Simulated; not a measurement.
input.yaml

```yaml
crystal:
  lattice:
    - [-2.0634723301, 2.0634723301, 4.8189356473]
    - [2.0634723301, -2.0634723301, 4.8189356473]
    - [2.0634723301, 2.0634723301, -4.8189356473]
  atoms:
    - { symbol: "Y", position: [0.0, 0.0, 0.0] }
    - { symbol: Si, position: [0.3726912548, 0.3726912548, 0.0] }
    - { symbol: Si, position: [0.6273087452, 0.6273087452, 0.0] }
    - { symbol: Os, position: [0.75, 0.25, 0.5] }
    - { symbol: Os, position: [0.25, 0.75, 0.5] }
basis:
  ecutwfc: 420
kpoints:
  mp_grid: { grid: [12, 12, 12] }
  band_path:
    path:
      - [[0.0, 0.0, 0.0], [0.0, 0.0, 0.5], [0.25, 0.25, 0.25], [0.0, 0.5, 0.0], [0.0, 0.0, 0.0], [0.5, 0.5, -0.5], [0.29583899, 0.70416101, -0.29583899]]
      - [[-0.29583899, 0.29583899, 0.29583899], [0.0, 0.0, 0.0]]
      - [[0.0, 0.0, 0.5], [-0.09167798, 0.09167798, 0.5]]
      - [[0.5, 0.5, -0.09167798], [0.5, 0.5, -0.5]]
    npoints: 14
hamiltonian:
  xc: pbesol
scf:
  occupations: { method: gaussian, width: 0.1 }
  n_extra_bands: 12
output:
  forces: true
  stress: true
  eigenvalues: true
  populations: true
  dos: { projected: true, de: 0.02, nscf_kmesh: { grid: [18, 18, 18] } }
  bader: true
  write_density: true
  write_potential: true
  elf: true
  volumetric_format: npy
```

Run as
```bash
dft run input.yaml --threads 1 --pin off --max-ram 2560MiB --backend cpu --events-out ev --progress --plain --runs-dir out
```

Level of theory: DFT PBEsol, scalar-relativistic, plane waves, PAW.

From the run's log, abridged:

```
scf.n_extra_bands = 12 over 26 filled bands (N_el = 51.0): the run solves 38 bands
Pseudopotentials: kind: paw
Pseudopotential: Y, paw, valence charge 11, recommended cutoff 420 eV (normal)
Pseudopotential: Si, paw, valence charge 4, recommended cutoff 420 eV (normal)
Pseudopotential: Os, paw, valence charge 16, recommended cutoff 420 eV (normal)
Functional definition: PBEsol
Crystal: 5 atoms, lattice volume = 82.075 Å³
Basis set: ecut = 420 eV, 1629 PW (Γ), exchange–correlation on 80×80×80 points (8 copies of the dense FFT grid, shifted against one another)
Bands: 38, of which v1, the nominal top of the filled ones, is band 26 counted from 1 (25 counted from 0)
Symmetry: 16 space group operations
Space group: I4/mmm (ITA 139), of the structure as read, at distance tolerance 4.3e-5 Å
k-points: 163 of 1728
Initial density: superposition of atomic densities (neutral atoms: chi_scale 0, normalization atom), corrected by the library's trained network
Initial wavefunctions: pseudopotential atomic-orbital guess
Functional: x = pbesol(κ = 0.804, μ = 0.12345679), c = pbesol(β = 0.046)
SCF iter   1: F=—  HF=-27543.877482 eV  |F-HF|=—  |Δ(HF+E_count)|=         —  Δρ=3.41e-3  dr2=9.21e-3  ethr=1.77e-3  ⟨swp⟩=5.3  Hψ=24730  notcnv=0  defer=97
SCF iter   2: F=—  HF=-27543.877112 eV  |F-HF|=—  |Δ(HF+E_count)|=   3.70e-4  Δρ=1.92e-3  dr2=3.22e-3  ethr=1.81e-5  ⟨swp⟩=2.0  Hψ=8067  notcnv=0  defer=174
SCF iter   3: F=—  HF=-27543.876424 eV  |F-HF|=—  |Δ(HF+E_count)|=   6.88e-4  Δρ=3.33e-4  dr2=1.78e-4  ethr=6.30e-6  ⟨swp⟩=2.1  Hψ=7249  notcnv=0  defer=174
SCF iter   4: F=—  HF=-27543.876374 eV  |F-HF|=—  |Δ(HF+E_count)|=   5.04e-5  Δρ=9.71e-5  dr2=1.89e-5  ethr=3.50e-7  ⟨swp⟩=2.1  Hψ=7293  notcnv=0  defer=174
SCF iter   5: F=—  HF=-27543.876374 eV  |F-HF|=—  |Δ(HF+E_count)|=   1.53e-7  Δρ=2.61e-5  dr2=1.04e-6  ethr=3.70e-8  ⟨swp⟩=2.2  Hψ=7084  notcnv=0  defer=174
SCF iter   6: F=-27543.876373 eV  HF=-27543.876373 eV  |F-HF|=1.91e-8  |Δ(HF+E_count)|=   2.68e-7  Δρ=5.63e-6  dr2=3.35e-8  ethr=1.96e-10  ⟨swp⟩=10.9  Hψ=41298  notcnv=0
SCF 1 converged in 6 iterations: F = -27543.876373 eV  dr2 = 3.35e-8
SCF converged after 6 iterations
Free energy (F): -27543.876373 eV
Harris-Foulkes:  -27543.876373 eV  (|F-HF|=1.91e-8)
Internal energy: -27543.861795 eV  (E = F + TS)
E sigma→0 (E₀):  -27543.869084 eV
Entropy (-TS):   -0.014579 eV (-2.916 meV/atom)
Fermi energy:    15.694033 eV
--- Per-component energies (eV) ---
  E_band       = -395.270614
  E_kinetic    = 1524.924761
  E_local      = -3531.904834  (includes V_loc(G=0)·N_el)
  E_nonlocal   = 105.389126
  E_hartree    = 1429.547188
  E_xc         = -817.523940
  E_vxc        = -867.161489  (∫ρ·V_xc dr)
  E_paw        = -21532.437258  (= ΣΔE_a)
  E_vpaw       = -485.615135  (= ΣTr[D̂ρ^β])
  E_aug_tail   = -0.000111  (compensation charges beyond the density's cutoff)
  E_ewald      = -4722.564487
  E_core_change = 0.707760  (= ΣΔE_core)
  E_smearing   = -0.014579  (= −TS)
--- Forces (eV/Å), atoms counted from 1 ---
  atom   1  Y      0.00000000     0.00000000     0.00000000
  atom   2  Si     0.00000000     0.00000000    -0.00026187
  atom   3  Si     0.00000000     0.00000000     0.00026187
  atom   4  Os     0.00000000     0.00000000     0.00000000
  atom   5  Os     0.00000000     0.00000000     0.00000000
--- Stress (GPa, compression-positive) ---
       -0.013501       0.000000       0.000000
        0.000000      -0.013501       0.000000
        0.000000       0.000000      -0.014949
  P = ⅓ Tr σ = -0.0140 GPa (-0.140 kbar)
--- Band table (eV; the first three rows and the last of 163) ---
  k-point 0: bands = ["-69.6212", "-69.5966", "-29.2827", "-29.2827", "-29.0277", "-29.0276", "-29.0276", "-28.9681", "-26.3221", "-6.3988", "-6.3988", "-6.3250", "4.4862", "7.8478", "9.3954", "11.3335", "11.3335", "11.3555", "13.3637", "13.9195", "13.9195", "14.6306", "14.8723", "15.3603", "15.3603", "15.4029", "16.2010", "18.1580", "18.7942", "19.1173", "19.1173", "19.8037", "20.6422", "21.1438", "22.0903", "22.0903", "24.6259", "24.6259"]
  k-point 1: bands = ["-69.6204", "-69.5974", "-29.2851", "-29.2642", "-29.0475", "-29.0259", "-29.0256", "-28.9700", "-26.3214", "-6.4063", "-6.4038", "-6.3243", "4.6273", "7.9123", "9.5124", "11.0531", "11.4232", "11.5703", "13.0242", "13.4243", "14.2825", "14.6050", "14.8892", "15.2785", "15.3591", "15.3819", "16.0141", "17.8748", "18.1666", "19.3184", "19.3624", "20.5836", "20.9313", "21.1492", "21.7368", "22.7743", "23.8734", "24.5868"]
  k-point 2: bands = ["-69.6181", "-69.5996", "-29.2916", "-29.2135", "-29.1017", "-29.0212", "-29.0198", "-28.9752", "-26.3196", "-6.4255", "-6.4174", "-6.3223", "5.0210", "8.0848", "9.7264", "10.7644", "11.6732", "11.8709", "12.3755", "12.6224", "14.5572", "14.6894", "14.7851", "15.1041", "15.1806", "15.1831", "15.6826", "17.2136", "18.2806", "19.4222", "19.9467", "20.9761", "21.1230", "21.2258", "22.2209", "23.0445", "23.8076", "23.8242"]
  k-point 162: bands = ["-69.6212", "-69.5966", "-29.2827", "-29.2827", "-29.0313", "-29.0275", "-29.0275", "-28.9677", "-26.3168", "-6.3947", "-6.3947", "-6.3560", "5.7221", "6.1337", "9.7463", "11.3158", "11.3158", "11.4318", "12.6715", "12.8521", "13.3012", "13.3012", "16.1580", "16.2854", "16.2854", "16.5094", "18.1574", "18.1927", "18.8260", "19.3829", "19.8669", "19.8669", "20.3316", "21.3585", "21.3585", "22.4883", "22.6153", "22.6153"]
--- Löwdin populations: 5 sites ---
  site symbol q [e]
     0      Y     10.6152
     1     Si      4.1561
     2     Si      4.1561
     3     Os     15.8032
     4     Os     15.8032
  spilling = 0.009144 (of n_electrons = 51.000000)
--- Bader charges: 5 sites ---
  site symbol charge [e]  shift [e]
     0      Y      1.6833     0.0000
     1     Si      0.5765     0.0278
     2     Si      0.5765     0.0278
     3     Os     -1.4181     0.0278
     4     Os     -1.4181     0.0278
  estimated error of the sums over rays = 9.7e-4 e
```

The run converged.

It took 2.2 min on 1 thread of Arm Neoverse V2, with other jobs on the host, peak memory 1 GiB.

Spin-orbit coupling is left out, which matters for the bands of heavy elements.